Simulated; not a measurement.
# CrB2 (P6/mmm): which electronic and magnetic state is lowest

One table from this session's results is given with a row withheld; the runs are named, their logs left out.

Computed with an electronic-structure code (DFT r²SCAN, scalar-relativistic, plane waves, PAW, unless a step's input says otherwise).

2 further runs of the same task are left out: 2 that didn't finish.

### Starting point

It takes space group P6/mmm (No. 191, hexagonal). The conventional cell has a = 2.982 Å, b = 2.982 Å, c = 3.055 Å, α = 90.00°, β = 90.00°, γ = 120.00°. Cr (site symmetry 6/mmm) has 12 B at 2.30 Å as nearest neighbours. B (site symmetry -6m2) is surrounded by 3 B at 1.72 Å and 6 Cr at 2.30 Å.

Coordinates:

```
CELL_PARAMETERS angstrom
2.98159 0.00000 0.00000
-1.49080 2.58213 0.00000
0.00000 0.00000 3.05451
ATOMIC_POSITIONS crystal
Cr 0.00000 0.00000 0.00000
B 0.33333 0.66667 0.50000
B 0.66667 0.33333 0.50000
```

This cell comes from an earlier session at r²SCAN: 7.839 Å³/atom at -0.06 GPa, on a 14×14×12 mesh, metallic, moments in the atoms' spheres Cr 1.99 μB.

Set-up of the first run:

input.yaml

```yaml
crystal:
  lattice:
    - [2.981591761, 0.0, 0.0]
    - [-1.4907958805, 2.5821342087, 0.0]
    - [0.0, 0.0, 3.0545058902]
  atoms:
    - { symbol: Cr, position: [0.0, 0.0, 0.0] }
    - { symbol: B, position: [0.3333333333, 0.6666666667, 0.5] }
    - { symbol: B, position: [0.6666666667, 0.3333333333, 0.5] }
basis:
  ecutwfc: 500
  ecutrho_ratio: 4
kpoints:
  mp_grid: { grid: [14, 14, 12] }
hamiltonian:
  xc: r2scan
scf:
  occupations: { method: gaussian, width: 0.05 }
output:
  forces: true
  stress: true
  eigenvalues: true
```

On the command line:

```bash
dft run input.yaml --threads 4 --pin off --max-ram 7168MiB --backend cpu --events-out ev --progress --plain --runs-dir out
```

Steps of the session up to this table: No spin polarisation; Antiferromagnetic, doubled cell, propagation vector (0, 0, 1/2); Antiferromagnetic, doubled cell, propagation vector (0, 1/2, 0); Ferromagnetic, doubled cell; Antiferromagnetic, doubled cell, propagation vector (0, 1/2, 1/2); Small parallel starting moments.

One table of the session follows, with a row left open; its other results are not shown here.

It belongs to the step «The magnetic starts side by side». 

```
                                                            start  from the base state (meV/atom)  pressure (GPa)
                                                    ferromagnetic                             0.0           -0.06
                                             no spin polarisation                           146.7          -13.97
  antiferromagnetic, doubled cell, propagation vector (0, 0, 1/2)                             2.1            2.45
  antiferromagnetic, doubled cell, propagation vector (0, 1/2, 0)                            -6.2           -1.25
antiferromagnetic, doubled cell, propagation vector (0, 1/2, 1/2)                               ?               ?
                                  small parallel starting moments                             0.0           -0.06
```

Estimate the missing values for antiferromagnetic, doubled cell, propagation vector (0, 1/2, 1/2).

The run gave: from the base state (meV/atom): 6.8; pressure (GPa): -0.36. In the column «from the base state (meV/atom)» it lies between antiferromagnetic, doubled cell, propagation vector (0, 0, 1/2) (2.1) and no spin polarisation (146.7).

Propagation vectors are in units of the typed cell's reciprocal vectors.

Limits of these values: Only a few orders and starts were tried, so a lower state isn't excluded. Warnings in the runs' records: stability check not made.

Wall time of the runs with 3 to 6 atoms in the input, where recorded: r2SCAN single point (6 runs), 2.2 to 84 s each; r2SCAN fixed-volume relaxation (4 runs), 21 s to 2 min each. They ran on 4 threads of Arm Neoverse V1. This isn't a like-for-like benchmark. The hosts were shared with other jobs. The program was a development build.
